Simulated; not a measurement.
Crystal: AlAs.

```
CELL_PARAMETERS angstrom
0.00000 2.83040 2.83040
2.83040 0.00000 2.83040
2.83040 2.83040 0.00000
ATOMIC_POSITIONS crystal
As 0.75000 0.75000 0.75000
Al 0.00000 0.00000 0.00000
```

| Property | Result |
| --- | --- |
| Program | unnamed code |
| Task | relaxation of cell and atoms |
| Functional | B3LYP |
| Potentials or basis | built-in PAW |
| Cutoff | 420 eV (not typed: the program's choice for these potentials) |
| k mesh | 4 × 4 × 4 |
| Occupations | fermi-dirac, width 0.05 eV |
| Spin | no spin polarisation |

At the start: volume 22.67 Å³/atom.

**Question.** How do energy, volume and symmetry change on relaxing?

**Answer.** It ends after 4 steps and the volume is 23.63 Å³/atom (+4.2 %); space group F-43m (No. 216, to 0.05 Å).

The path:
```csv
step,energy change (eV),largest force (eV/Å),volume (Å³)
1,0.0000,0.0000,45.35
2,-0.0177,0.0000,47.08
3,-0.0179,0.0000,47.26
4,-0.0183,0.0000,47.26
```

Final structure:
```cif
data_structure
_symmetry_space_group_name_H-M 'P 1'
_symmetry_Int_Tables_number 1
_cell_length_a 4.0583
_cell_length_b 4.0583
_cell_length_c 4.0583
_cell_angle_alpha 60.000
_cell_angle_beta 60.000
_cell_angle_gamma 60.000
_cell_volume 47.26
loop_
_atom_site_label
_atom_site_type_symbol
_atom_site_fract_x
_atom_site_fract_y
_atom_site_fract_z
_atom_site_occupancy
As1 As 0.75000 0.75000 0.75000 1
Al1 Al 0.00000 0.00000 0.00000 1
```

Caveat: the k mesh is coarse (spacing up to 0.48 Å⁻¹), so the values aren't converged, least of all with exact exchange; the plane-wave basis is chosen anew once the cell has moved, so the energies of steps on either side of that aren't comparable; the PAW data sets come from PBE, with cores solved anew for the run's functional, which leaves a small shift of forces and pressure.

Cost: the B3LYP cell relaxation behind this (2 atoms in its input) took 40 s of wall time on 2 threads of Intel Xeon at 2.7 GHz, with a peak memory of 0.69 GiB. Command: `dft run input.yaml --threads 2 --pin off --max-ram 5632MiB --backend cpu --events-out ev --progress --plain --runs-dir out`. The host was shared, and the program was a development build.
